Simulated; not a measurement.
Sn2Pt:

```xyz
3
Lattice="0.0000 3.2125 3.2125 3.2125 0.0000 3.2125 3.2125 3.2125 0.0000" Properties=species:S:1:pos:R:3 pbc="T T T"
Pt    0.0000    0.0000    0.0000
Sn    4.8187    4.8187    4.8187
Sn    1.6062    1.6062    1.6062
```

* Program: an electronic-structure code
* Task: relaxation of cell and atoms
* Functional: revPBE
* Dispersion: D4
* Potentials or basis: built-in PAW
* Cutoff: 420 eV (not typed: the program's choice for these potentials)
* k mesh: 7 × 7 × 7
* Occupations: fermi-dirac, width 0.05 eV
* Spin: no spin polarisation

At the start: volume 22.10 Å³/atom.

Q: Where does the relaxation end?

A: It ends after 4 steps and the volume is 22.55 Å³/atom (+2.0 %); space group Fm-3m (No. 225, to 0.05 Å).

The path:
```
step  energy change (eV)  largest force (eV/Å)  volume (Å³)
   1              0.0000                0.0000        66.31
   2             -0.0086                0.0000        67.75
   3             -0.0087                0.0000        67.66
   4             -0.0094                0.0000        67.66
```

Final structure:
```cif
data_structure
_symmetry_space_group_name_H-M 'P 1'
_symmetry_Int_Tables_number 1
_cell_length_a 4.5738
_cell_length_b 4.5738
_cell_length_c 4.5738
_cell_angle_alpha 60.000
_cell_angle_beta 60.000
_cell_angle_gamma 60.000
_cell_volume 67.66
loop_
_atom_site_label
_atom_site_type_symbol
_atom_site_fract_x
_atom_site_fract_y
_atom_site_fract_z
_atom_site_occupancy
Pt1 Pt 0.00000 0.00000 0.00000 1
Sn1 Sn 0.75000 0.75000 0.75000 1
Sn2 Sn 0.25000 0.25000 0.25000 1
```

Caveat: the plane-wave basis is chosen anew once the cell has moved, so the energies of steps on either side of that aren't comparable; pairwise dispersion overbinds metals, which lowers pressure and volume; the PAW data sets come from PBE, with cores solved anew for the run's functional, which leaves a small shift of forces and pressure.

Timing: a run of the revPBE+D4 cell relaxation behind this (3 atoms in its input) took 8.1 s of wall time on one thread of Intel Xeon at 2.3 GHz, with a peak memory of 0.4 GiB. Launch command: `dft run input.yaml --threads 1 --pin off --max-ram 3584MiB --backend cpu --events-out ev --progress --plain --runs-dir out`. The host was shared with other jobs. The program was a development build.
